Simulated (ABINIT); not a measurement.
ZrS in ABINIT: convergence with cutoff

ZrS:

```xyz
2
Lattice="0.0000 2.6250 2.6250 2.6250 0.0000 2.6250 2.6250 2.6250 0.0000" Properties=species:S:1:pos:R:3 pbc="T T T"
Zr    0.0000    0.0000    0.0000
S     2.6250    2.6250    2.6250
```

```yaml
Program: ABINIT 10.8.3 (patched build)
Task: single point
Functional: PBE
Potentials_or_basis: PseudoDojo NC SR PBE v0.4.1 standard
Cutoff: 354 eV
k_mesh: 9 × 9 × 9
Occupations: methfessel-paxton, width 0.1 eV
Spin: no spin polarisation
```

These are the settings of the first run; the series varies cutoff, with any setting tied to it.

Hardware: 1 thread of Arm Neoverse V1 (shared host).

```tsv
cutoff	energy less the tightest run (meV/atom)	SCF cycles	CPU time (s)	peak memory (GiB)
13 Ha	2157.15	8	8.1	0.06
16.5 Ha	776.19	8	11	0.06
20 Ha	233.34	8	15	0.06
23 Ha	68.95	8	17	0.06
28 Ha	5.31	8	24	0.07
33 Ha	0.46	8	32	0.08
38 Ha	0.28	9	38	0.09
44.5 Ha	0.11	9	54	0.1
53 Ha	0.00	9	65	0.12
```

Against the tightest run, the energy stays within 1 meV/atom from 33 Ha on. The tightest run that finished is the yardstick and may itself not be fully converged.

Caveat, for the tightest run too: the highest band is partly filled, so the run has too few bands.
